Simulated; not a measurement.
# ScGeAu: energies, forces and stress near the listed structure

How do energy, forces, pressure and gap of ScGeAu change under distortions that keep the symmetry, other functionals? Each case is one self-consistent run.

Computed with an electronic-structure code (DFT PBEsol, scalar-relativistic, plane waves, PAW, unless a step's input says otherwise).

## 1. The structure to begin with

It takes space group P6_3mc (No. 186, hexagonal). The conventional cell has a = 4.308 Å, b = 4.308 Å, c = 6.846 Å, α = 90.00°, β = 90.00°, γ = 120.00°. Sc (site symmetry 3m) has 6 Au at 2.84 to 3.23 Å and 6 Ge at 2.85 to 3.21 Å as nearest neighbours. Around Ge (site symmetry 3m) lie 4 Au at 2.58 to 2.75 Å and 3 Sc at 2.85 Å. Around Au (site symmetry 3m) lie 4 Ge at 2.58 to 2.75 Å and 3 Sc at 2.84 Å.

As a file:

```
CELL_PARAMETERS angstrom
4.30820 0.00000 0.00000
-2.15410 3.73101 0.00000
0.00000 0.00000 6.84580
ATOMIC_POSITIONS crystal
Sc 0.00000 0.00000 0.00120
Sc 0.00000 0.00000 0.50120
Ge 0.33333 0.66667 0.29800
Ge 0.66667 0.33333 0.79800
Au 0.33333 0.66667 0.70000
Au 0.66667 0.33333 0.20000
```

The structure comes from the Crystallography Open Database.

## 2. Functional and cell changed: PBE

What differs from the listed cell: strain xx, yy, zz, yz, xz, xy = -4.4, -4.4, -1.4, +0.0, +0.0, +0.0 %; atoms moved by 0.03 Å root mean square, at most 0.04 Å.

input.yaml

```yaml
crystal:
  lattice:
    - [4.1183804412, 0.0, 0.0]
    - [-2.0591902206, 3.5666220846, 0.0]
    - [0.0, 0.0, 6.749548052]
  atoms:
    - { symbol: Sc, position: [0.0, 0.0, 0.0067136711] }
    - { symbol: Sc, position: [0.0, 0.0, 0.5067136711] }
    - { symbol: Ge, position: [0.3333333333, 0.6666666667, 0.2976938241] }
    - { symbol: Ge, position: [0.6666666667, 0.3333333333, 0.7976938241] }
    - { symbol: Au, position: [0.3333333333, 0.6666666667, 0.6947925048] }
    - { symbol: Au, position: [0.6666666667, 0.3333333333, 0.1947925048] }
basis:
  ecutwfc: 420
kpoints:
  mp_grid: { grid: [9, 9, 6] }
hamiltonian:
  xc: pbe
scf:
  occupations: { method: gaussian, width: 0.1 }
output:
  forces: true
  stress: true
  eigenvalues: true
```

Run with:

```sh
$ dft run input.yaml --threads 1 --pin off --max-ram 1331MiB --backend cpu --events-out ev --progress --plain --runs-dir out
```

The log of the run (excerpt; [...] marks lines left out):

```text
Warning: RAYON_NUM_THREADS=1 ignored (pool sized by the plan → 1); use --threads N
[...]
Pseudopotentials: kind: paw
Pseudopotential: Sc, paw, valence charge 11, recommended cutoff 420 eV (normal), Sc.paw
Pseudopotential: Ge, paw, valence charge 14, recommended cutoff 420 eV (normal), Ge.paw
Pseudopotential: Au, paw, valence charge 19, recommended cutoff 420 eV (normal), Au.paw
Functional definition: PBE
[...]
Crystal: 6 atoms, lattice volume = 99.142 Å³
Basis set: ecut = 420 eV, 1943 PW (Γ), exchange–correlation on 60×60×96 points (8 copies of the dense FFT grid, shifted against one another)
Bands: 53, of which v1, the nominal top of the filled ones, is band 44 counted from 1 (43 counted from 0)
Symmetry: 12 space group operations
Space group: P63mc (ITA 186), of the structure as read, at distance tolerance 4.6e-5 Å
k-points: 48 of 486 (time reversal used)
[...]
SCF iter   1: F=—  HF=-39163.640992 eV  |F-HF|=—  |Δ(HF+E_count)|=         —  Δρ=2.86e-3  dr2=1.02e-2  ethr=1.77e-3  ⟨swp⟩=5.9  Hψ=8130  notcnv=0
[...]
SCF iter   7: F=-39163.640415 eV  HF=-39163.640415 eV  |F-HF|=3.22e-9  |Δ(HF+E_count)|=   5.59e-8  Δρ=4.52e-6  dr2=3.11e-8  ethr=1.14e-10  ⟨swp⟩=8.3  Hψ=8977  notcnv=0
[...]
SCF converged after 7 iterations
Free energy (F): -39163.640415 eV
[...]
E sigma→0 (E₀):  -39163.637452 eV
Entropy (-TS):   -0.005926 eV (-0.988 meV/atom)
Fermi energy:    17.356304 eV
[...]
--- Forces (eV/Å), atoms counted from 1 ---
  atom   1  Sc    -0.00000000    -0.00000000    -0.42762119
  atom   2  Sc    -0.00000000     0.00000000    -0.42762119
  atom   3  Ge     0.00000000     0.00000000     0.08109224
  atom   4  Ge     0.00000000    -0.00000000     0.08109224
  atom   5  Au     0.00000000     0.00000000     0.34650819
  atom   6  Au     0.00000000    -0.00000000     0.34650819
[...]
--- Stress (GPa, compression-positive) ---
       26.233722       0.000000       0.000000
        0.000000      26.233722       0.000000
        0.000000       0.000000      14.439428
  P = ⅓ Tr σ = 22.3023 GPa (223.023 kbar)
--- Band table (eV; the first three rows and the last of 48) ---
[...]
```

Wall time 23 s (1 thread of an x86-64 CPU, shared host); peak memory 0.52 GiB.

## 3. A change within the space group

What differs from the listed cell: strain xx, yy, zz, yz, xz, xy = +0.9, +0.9, -2.1, +0.0, +0.0, +0.0 %; atoms moved by 0.03 Å root mean square, at most 0.04 Å.

input.yaml

```yaml
crystal:
  lattice:
    - [4.3459826325, 0.0, 0.0]
    - [-2.1729913162, 3.7637313641, 0.0]
    - [0.0, 0.0, 6.700463666]
  atoms:
    - { symbol: Sc, position: [0.0, 0.0, -0.0049793057] }
    - { symbol: Sc, position: [0.0, 0.0, 0.4950206943] }
    - { symbol: Ge, position: [0.3333333333, 0.6666666667, 0.3014998909] }
    - { symbol: Ge, position: [0.6666666667, 0.3333333333, 0.8014998909] }
    - { symbol: Au, position: [0.3333333333, 0.6666666667, 0.7026794147] }
    - { symbol: Au, position: [0.6666666667, 0.3333333333, 0.2026794147] }
basis:
  ecutwfc: 420
kpoints:
  mp_grid: { grid: [9, 9, 6] }
hamiltonian:
  xc: pbesol
scf:
  occupations: { method: gaussian, width: 0.1 }
output:
  forces: true
  stress: true
  eigenvalues: true
  populations: true
```

Run with:

```sh
$ dft run input.yaml --threads 1 --pin off --max-ram 1331MiB --backend cpu --events-out ev --progress --plain --runs-dir out
```

The log of the run (excerpt; [...] marks lines left out):

```text
Warning: RAYON_NUM_THREADS=1 ignored (pool sized by the plan → 1); use --threads N
[...]
[... 4 set-up lines as earlier in the session ...]
Functional definition: PBEsol
[...]
Crystal: 6 atoms, lattice volume = 109.600 Å³
Basis set: ecut = 420 eV, 2189 PW (Γ), exchange–correlation on 60×60×90 points (8 copies of the dense FFT grid, shifted against one another)
Bands: 53, of which v1, the nominal top of the filled ones, is band 44 counted from 1 (43 counted from 0)
[... 1 set-up line as earlier in the session ...]
Space group: P63mc (ITA 186), of the structure as read, at distance tolerance 4.8e-5 Å
k-points: 48 of 486 (time reversal used)
[...]
Free energy (F): -38748.678071 eV
[...]
E sigma→0 (E₀):  -38748.675461 eV
Entropy (-TS):   -0.005220 eV (-0.870 meV/atom)
Fermi energy:    15.130614 eV
[...]
--- Forces (eV/Å), atoms counted from 1 ---
  atom   1  Sc     0.00000000     0.00000000     0.22655937
  atom   2  Sc    -0.00000000    -0.00000000     0.22655937
  atom   3  Ge    -0.00000000    -0.00000000    -0.22641377
  atom   4  Ge     0.00000000     0.00000000    -0.22641377
  atom   5  Au    -0.00000000    -0.00000000    -0.00019825
  atom   6  Au     0.00000000     0.00000000    -0.00019825
[...]
--- Stress (GPa, compression-positive) ---
       -2.051719      -0.000000       0.000000
       -0.000000      -2.051719       0.000000
        0.000000       0.000000       1.551538
  P = ⅓ Tr σ = -0.8506 GPa (-8.506 kbar)
--- Band table (eV; the first three rows and the last of 48) ---
[...]
--- Löwdin populations: 6 sites ---
  site symbol       q [e]
     0     Sc     10.4708
     1     Sc     10.4708
     2     Ge     14.8874
     3     Ge     14.8874
     4     Au     18.3793
     5     Au     18.3793
  spilling = 0.005965 (of n_electrons = 88.000000)
```

Wall time 37 s (1 thread of an x86-64 CPU, shared host); peak memory 0.53 GiB.

Site by site:

```
atom  Löwdin electrons
 Sc1             10.47
 Sc2             10.47
 Ge3             14.89
 Ge4             14.89
 Au5             18.38
 Au6             18.38
```

The Löwdin counts miss 0.53 of the 88 electrons, which the atomic orbitals do not span, so they are no charges.

## 4. Results

```
step                              case  energy (meV/atom)  pressure (GPa)  largest force (eV/Å)  gap on the mesh (eV)
              listed cell, run earlier                  0            -0.7                  0.04                  0.00
   2  functional and cell changed: PBE                n/a            22.3                  0.43                  0.00
   3   a change within the space group               +5.2            -0.9                  0.23                  0.00
```

Energies are counted from the listed cell, with the smearing taken to zero. Other atoms or functionals have another zero of energy (n/a). A gap of 0.00 means none on the mesh at this level.

What this shows: The listed cell carries -0.7 GPa and forces up to 0.04 eV/Å at this level, so it is close to this functional's equilibrium. The comparable points lie above the listed cell. The runs treat Au without spin-orbit coupling.
